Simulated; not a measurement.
Calculated ¹⁷O NMR of the central transition for Ba₂SrP₂O₈

Cell: a Materials Project structure (computed, not necessarily an observed phase).

Space group R-3m:H (No. 166); a = 5.6131, c = 21.0824 Å, γ = 120.00°.

| site | Wyckoff | site symmetry | x | y | z |
| --- | --- | --- | --- | --- | --- |
| Ba | 6c | 3m | 0.0000 | 0.0000 | 0.2086 |
| Sr | 3a | -3m | 0.0000 | 0.0000 | 0.0000 |
| P | 6c | 3m | 0.0000 | 0.0000 | 0.4039 |
| O6 | 18h | .m | 0.3037 | 0.1518 | 0.4288 |
| O12 | 6c | 3m | 0.0000 | 0.0000 | 0.3307 |

One atom of each set is listed; the run and its k-mesh use a cell of 13 atoms with edges of 7.74, 7.74, 7.74 Å.

Level of theory: DFT, PBE, plane waves and PAW, scalar-relativistic, 420 eV cutoff, Γ-centred 5×5×5 k-points, Fermi–Dirac smearing 0.02 eV.

¹⁷O has I = 5/2 and Q = -25.58 mb (Pyykkö 2018); at 9.4 T its Larmor frequency is ν₀ = 54.3 MHz. Only the quadrupole interaction is simulated: positions count from each site's isotropic chemical shift, and shift anisotropy, dipolar and J coupling are left out.

Q: Give C_Q, η, the quadrupolar product P_Q = |C_Q|(1 + η²/3)^½, the second-order isotropic shift and the breadth of the pattern (static powder) for each O site.

A: 

```
site                                              first shell  C_Q (MHz)     η  P_Q (MHz)  δ_QIS (ppm)  breadth (kHz)
  O6  1 P at 1.57 Å; also 1 Sr at 2.68 Å, 3 Ba at 2.88–2.97 Å      -4.96  0.20       4.99        -50.7           16.7
 O12       1 P at 1.54 Å; also 1 Ba at 2.58 Å, 3 Sr at 3.24 Å      -5.07  0.00       5.07        -52.3           14.8
```

δ_QIS = −(ν_Q²/30ν₀²)[I(I+1) − 3/4](1 + η²/3) × 10⁶ ppm with ν_Q = 3|C_Q|/[2I(2I−1)]; it falls as 1/B₀² in ppm, and the breadth as 1/B₀ in kHz.

An axis of threefold or higher order runs through O12, so V_zz lies along it and η is zero. At O6 V_zz points along its bond to P (within 1°).

Timing: a run of the calculation behind this (13 atoms in its input) needed 12 s (wall time) on one thread of Intel Xeon 6975P-C (Granite Rapids). The command was `dft run input.yaml --threads 1 --pin off --max-ram 2560MiB --backend cpu --events-out ev --progress --plain --runs-dir out`. The host was shared, and the program was a development build.
